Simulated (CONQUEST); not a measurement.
Runs of CONQUEST 1.3 on MgO. It takes space group Fm-3m (No. 225, cubic). Conventional cell: a = 4.194 Å, b = 4.194 Å, c = 4.194 Å, α = 90.00°, β = 90.00°, γ = 90.00°. Mg (site symmetry m-3m) is surrounded by 6 O at 2.10 Å. O (site symmetry m-3m) has 6 Mg at 2.10 Å as nearest neighbours. The cell is a database's computed one.

```csv
task,level,potentials or basis,spin,cell,k mesh,smearing,gap on the mesh (eV),pressure (GPa)
single point,PBEsol,"PseudoDojo NC PBEsol, SZ, grid cutoff 100 Ha",off,as given,8 × 8 × 5,fermi-dirac 0.05 eV,2.37,12.8
density of states,revPBE,"PseudoDojo NC PBE, DZP, grid cutoff 120 Ha",off,as given,8 × 8 × 5,fermi-dirac 0.05 eV,4.91,-
single point,B86bPBE,"PseudoDojo NC PBE, SZP, grid cutoff 100 Ha","collinear, random start",edges of the box strained at random at fixed volume,7 × 8 × 6,methfessel-paxton of order 1 0.05 eV,4.42,14.8
density of states,PBEsol,"PseudoDojo NC PBEsol, DZP, grid cutoff 120 Ha",off,volume scaled by 0.8,6 × 6 × 5,fermi-dirac 0.05 eV,(a),-
```

Task: Fill in the values left out.

Result: (a) 7.22.

Caveats: an odd mesh through Γ misses points on the zone boundary, where band edges often lie; the basis of atomic orbitals isn't converged, which shifts pressures, moduli and gaps; the atomic basis is small (some runs); the potentials were made for another functional, which shifts forces and pressure (some runs); the run breaks the cell's symmetry a little (some runs).

Runs at the PBE level aren't shown here.

Cost: 4 timed runs behind this took 11 to 73 s of wall time each, on one thread of AMD EPYC 9R45 (Zen 5). Among them: PBEsol single point, 11 s; B86bPBE single point, 73 s. Launch command of the longest: `Conquest`. This isn't a like-for-like benchmark. The hosts were shared, so the times are rough.
